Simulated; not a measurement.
Settings and field gradients in SrWO4

Cell: a COD entry (perhaps calculated rather than measured) (listed for 0.2 GPa), its atoms then relaxed with PBE in this cell.

Space group I4_1/a:1 (No. 88); a = 5.3910, c = 11.8930 Å.

```
site  Wyckoff  site symmetry       x       y       z
  Sr       4a           -4..  0.0000  0.5000  0.2500
   W       4b           -4..  0.5000  0.0000  0.2500
   O      16f              1  0.7370  0.8560  0.1666
```

One atom of each set is listed; the run and its k-mesh use a cell of 12 atoms with edges of 7.06, 7.06, 7.06 Å.

Reference run. The numbers come from a DFT calculation (PBE, plane waves and PAW, scalar-relativistic, 420 eV cutoff, Γ-centred 5×5×5 k-points, Fermi–Dirac smearing 0.02 eV).

It gives V_zz (10²¹ V/m²) W 11.83 (η 0.00), Sr -3.04 (η 0.00), O 2.06 (η 0.46). Each of these runs changes the input as listed (caps on SCF iterations aside):

A. total_charge: not typed → 1; scf.occupations.width: 0.02 → not typed; scf.occupations.method: fermi_dirac → tetrahedron
B. scf.mixing.algorithm: not typed → msr1; scf.mixing.beta: not typed → 0.3; scf.mixing.ndim: not typed → 8; scf.occupations.width: 0.02 → not typed; scf.occupations.method: fermi_dirac → tetrahedron

Q: Which of these changes matter for the gradients?

A: 

| run | W V_zz (η) | Sr V_zz (η) | O V_zz (η) | largest change of a gradient tensor, all atoms | note |
| --- | --- | --- | --- | --- | --- |
| A | 10.04 (0.00) | -3.08 (0.00) | -1.88 (0.53) | 2.65 | converged; cell charge +1 on a uniform background; no gap left; on O the largest value lies along another axis; odd number of electrons without spin polarisation |
| B | 11.83 (0.00) | -3.04 (0.00) | 2.06 (0.46) | 0.00 | converged |

Run A moves them most, on O (V_zz from 2.06 to -1.88).

Run A changes total_charge, scf.occupations together, so the table can't tell their shares apart.

On the reference run: Without spin–orbit coupling the gradients at and beside W can be off by some per cent, at some sites by more.

Cost: 3 timed runs behind this (inputs of 12 atoms) took 6.9 to 23 s of wall time each, on one thread of AMD EPYC 9R45 (Zen 5). Launch command: `dft run input.yaml --threads 1 --pin off --max-ram 3072MiB --backend cpu --events-out ev --progress --plain --runs-dir out`. The hosts were shared with other jobs. The program was a development build.
